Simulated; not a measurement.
# FeN (F-43m): electronic heat capacity and spin susceptibility from the density of states

These are results of DFT PBE, scalar-relativistic, plane waves, PAW, not measurements.

Settings: cutoff 420 eV, Γ-centred mesh 18×18×18 on the computed 2-atom cell, Gaussian smearing of 0.10 eV; no spin polarisation.

Relaxed cell: F-43m, a = 4.223 Å, b = 4.223 Å, c = 4.223 Å, α = 90.00°, β = 90.00°, γ = 90.00°, 2 atoms in the primitive cell. Whether it is the stable form of this composition wasn't checked.

The density of states at the Fermi level is 1.235 states/eV in the cell of 2 atoms (1 formula unit; both spins, tetrahedra on a 27×27×27 mesh).

Question: What Sommerfeld coefficient and Pauli susceptibility does this give?

Answer: Per formula unit N(E_F) = 1.235 states/eV. γ = (π²/3) k_B² N(E_F) N_A = 2.357 mJ/(mol K²) per state/eV, so γ = 2.9 mJ/(mol K²), a mole of formula units. χ_P = μ_B² N(E_F) N_A = 3.23×10⁻⁵ emu/mol per state/eV gives 4.0×10⁻⁵ emu/mol. This is the bare band result: a measured γ of the same phase is as a rule larger by a factor 1 + λ from phonons and spin fluctuations, the spin part of χ is larger by the Stoner factor, and a measured χ also holds orbital and core terms. N(E_F) at one energy is sensitive to the mesh where the density of states has sharp peaks.

A ferromagnetic start lost its moments in a first run, so spin was left out; other magnetic orders weren't tried.

Cost: 1 run of about 0.58 core-minutes, on Arm Neoverse V1 (shared hosts).